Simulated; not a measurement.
# What spin–orbit coupling does to the bands of InRh

```xyz
2
Lattice="3.1960 0.0000 0.0000 0.0000 3.1960 0.0000 0.0000 0.0000 3.1960" Properties=species:S:1:pos:R:3 pbc="T T T"
In    1.5980    1.5980    1.5980
Rh    0.0000    0.0000    0.0000
```

Atoms are numbered in the order listed.

The cell comes from COD entry 1539275, which wasn't checked; take it as a given geometry.

All numbers are computed: DFT, PBE, all-electron LAPW, scalar-relativistic; DFT, PBE, all-electron LAPW, Dirac equation with spin-orbit coupling.

The runs use a Γ-centred 10×10×10 k mesh, Fermi–Dirac smearing of 0.03 eV, basis error target 1 meV/atom, no spin polarisation.

Levels between -4 and 3 eV, each run counted from its own valence-band top where it has a gap, else its Fermi level. Scalar levels are listed once for both spins; with the coupling every spinor state is counted. Levels near the edges of the range can cross them.

(1) At Γ (0.000, 0.000, 0.000) the scalar-relativistic levels are -3.43 (×2), -1.27 (×3). What are they with spin–orbit coupling?

(2) At M (0.500, 0.500, 0.000) the scalar-relativistic levels are -3.05, -2.37 (×2), -1.84 (×2), -0.56, 2.89. What are they with spin–orbit coupling?

Results:

(1) -3.45 (×4), -1.36 (×4), -1.11 (×2).

(2) -3.07 (×2), -2.44 (×2), -2.35 (×2), -1.90 (×2), -1.79 (×2), -0.57 (×2), 2.90 (×2).

Cost: of two timed runs behind this (inputs of 2 atoms), the shorter needed 41 s of wall time and the longer 4.1 min, on one thread (processor not recorded). The program was a development build.
